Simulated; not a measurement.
Crystal: EuFe2As2.

```
CELL_PARAMETERS angstrom
0.00000 2.77730 6.02950
2.74915 0.00000 6.02950
2.74915 2.77730 0.00000
ATOMIC_POSITIONS crystal
Eu 0.00000 0.00000 0.00000
As 0.63680 0.63680 0.36320
As 0.36320 0.36320 0.63680
Fe 0.25000 0.25000 0.25000
Fe 0.75000 0.75000 0.75000
```

Base run:

| Property | Result |
| --- | --- |
| Program | unnamed code |
| Functional | PBEsol |
| Potentials or basis | built-in PAW |
| Cutoff | 420 eV (not typed: the program's choice for these potentials) |
| k mesh | 7 × 7 × 7 |
| Occupations | fermi-dirac, width 0.05 eV |
| Spin | no spin polarisation |

Its results: band gap on the k mesh none (metal or under the smearing width); pressure -14.7 GPa; largest force 1.107 eV/Å.

The run is repeated on the same cell with these changes: spin from no spin polarisation to collinear spin, antiferromagnetic start. What comes out?

Band gap on the k mesh none (metal or under the smearing width); pressure -8.0 GPa; net moment 7.02 μB per cell; site moments Eu +6.76; As -0.02; Fe -1.52, +1.58 μB; largest force 0.882 eV/Å.

Caveats: without U or exact exchange the f levels are misplaced, which can close gaps and shift moments and volumes; the PAW data sets come from PBE, with cores solved anew for the run's functional, which leaves a small shift of forces and pressure; forces of over 1 eV/Å show positions far from the minimum, so gaps and moduli don't describe the material at rest (some runs); spin-orbit coupling is left out, which moves the levels of the heavy elements (some runs).

Run times: of two timed runs behind this (PBEsol single point; inputs of 5 atoms), the shorter needed 11 s of wall time and the longer 76 s, on 2 threads of Arm Neoverse V2. Launch command: `dft run input.yaml --threads 2 --pin off --max-ram 5632MiB --backend cpu --events-out ev --progress --plain --runs-dir out`. The hosts were shared with other jobs. The program was a development build.
